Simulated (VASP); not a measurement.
The system is EuO.

```
Eu O
1.0
     0.00000    2.57195    2.57195
     2.57195    0.00000    2.57195
     2.57195    2.57195    0.00000
Eu O
1 1
Direct
  0.00000 0.00000 0.00000
  0.50000 0.50000 0.50000
```

Base run:

```yaml
Program: VASP 6.6.1
Functional: PBE
Potentials_or_basis: VASP PAW PBE potentials, release 64 (Eu, O)
Cutoff: 520 eV
k_mesh: 9 × 9 × 9
Occupations: fermi-dirac, width 0.05 eV
Spin: collinear spin, ferromagnetic start
Starting_moments: "[7.0, 0.0] μB"
```

Its results: band gap on the k mesh none (metal or under the smearing width); pressure -4.5 GPa; net moment 6.97 μB per cell; site moments Eu +6.59; O -0.10 μB.

Question: The run is repeated on the same cell with these changes: functional from PBE to PBEsol. What comes out?

Answer: Band gap on the k mesh none (metal or under the smearing width); pressure -9.5 GPa; net moment 6.96 μB per cell; site moments Eu +6.59; O -0.10 μB.

PBEsol binds more tightly than PBE, so the same cell stands under less pressure.

Caveats: spin-orbit coupling is left out, which moves the levels of the heavy elements; a cell with one magnetic atom can't hold antiferromagnetic order, which such compounds often take; without U or exact exchange the f levels are misplaced, which can close gaps and shift moments and volumes; the PAW data sets were made with another functional, which shifts forces and pressure a little (some runs).

Wall-clock times with 2 atoms in the input: PBE single point, 42 s on one MPI rank of AMD EPYC 9R45 (Zen 5); PBEsol single point, 63 s on one MPI rank of Intel Xeon 6975P-C (Granite Rapids). Launch command: `mpirun -np 1 vasp_std > vasp.out`. This isn't a like-for-like benchmark. The hosts were shared, so the times are rough.
